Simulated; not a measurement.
**CsLuS2 (P6_3/mmc): the equilibrium volume**

Aim: the volume at which the pressure of CsLuS2 (P6_3/mmc) vanishes.

Computed with an electronic-structure code (DFT PBE, scalar-relativistic, plane waves, PAW, unless a step's input says otherwise).

## (1) The structure to begin with

The structure is hexagonal, space group P6_3/mmc (No. 194). Conventional cell: a = 4.002 Å, b = 4.002 Å, c = 16.110 Å, α = 90.00°, β = 90.00°, γ = 120.00°. Cs (site symmetry -6m2) has 6 S at 3.47 Å as nearest neighbours. Around Lu (site symmetry -3m) lie 6 S at 2.72 Å. S (site symmetry 3m) has 3 Lu at 2.72 Å and 3 Cs at 3.47 Å as nearest neighbours.

As a file:

```xyz
8
Lattice="4.0025 0.0000 0.0000 -2.0012 3.4662 0.0000 0.0000 0.0000 16.1099" Properties=species:S:1:pos:R:3 pbc="T T T"
Cs    0.0000    2.3108    4.0275
Cs    2.0012    1.1554   12.0824
Lu    0.0000    0.0000    8.0550
Lu    0.0000    0.0000    0.0000
S     0.0000    2.3108   14.6742
S     2.0012    1.1554    1.4357
S     2.0012    1.1554    6.6193
S     0.0000    2.3108    9.4906
```

## (2) At the starting volume (PBE, 6×6×1 mesh)

input.yaml

```yaml
crystal:
  lattice:
    - [4.00246545, 0.0, 0.0]
    - [-2.00123273, 3.46623676, 0.0]
    - [0.0, 0.0, 16.1099214]
  atoms:
    - { symbol: Cs, position: [0.3333333333, 0.6666666667, 0.25] }
    - { symbol: Cs, position: [0.6666666667, 0.3333333333, 0.75] }
    - { symbol: Lu, position: [0.0, 0.0, 0.5] }
    - { symbol: Lu, position: [0.0, 0.0, 0.0] }
    - { symbol: S, position: [0.3333333333, 0.6666666667, 0.91088196] }
    - { symbol: S, position: [0.6666666667, 0.3333333333, 0.08911804] }
    - { symbol: S, position: [0.6666666667, 0.3333333333, 0.41088196] }
    - { symbol: S, position: [0.3333333333, 0.6666666667, 0.58911804] }
basis:
  ecutwfc: 420
kpoints:
  mp_grid: { grid: [6, 6, 1] }
hamiltonian:
  xc: pbe
scf:
  occupations: { method: gaussian, width: 0.1 }
output:
  forces: true
  stress: true
  eigenvalues: true
```

The run is started by

```bash
dft run input.yaml --threads 8 --pin off --max-ram 14336MiB --backend cpu --events-out ev --progress --plain --runs-dir out
```

The runs that follow: Full relaxation.

Q: Predict the outcome of this session. Wanted: volume; pressure; conventional cell; gap on the mesh.

As calculated:

| quantity | value |
| --- | --- |
| volume | 28.150 Å³/atom |
| pressure | 0.01 GPa |
| conventional cell | a = 4.026 Å, b = 4.026 Å, c = 16.044 Å, α = 90.00°, β = 90.00°, γ = 120.00° |
| gap on the mesh | 2.22 eV |

In words: From the first run shown, the volume went from 27.94 to 28.15 Å³/atom (+0.8 %) in 2 runs, where the pressure is zero within 0.01 GPa. Spin–orbit coupling is left out, though the cell holds Lu; it splits the 4f levels.

These are semilocal Kohn-Sham gaps, which aren't the measured quantity. Such gaps usually fall short of the measured ones.

Wall time of the runs with 8 atoms in the input: PBE single point, 0.97 s; PBE cell relaxation, 14 s. They ran on 8 threads of Arm Neoverse V1. Each time covers all that its run computed. The hosts were shared, so the times are rough. The program was a development build.
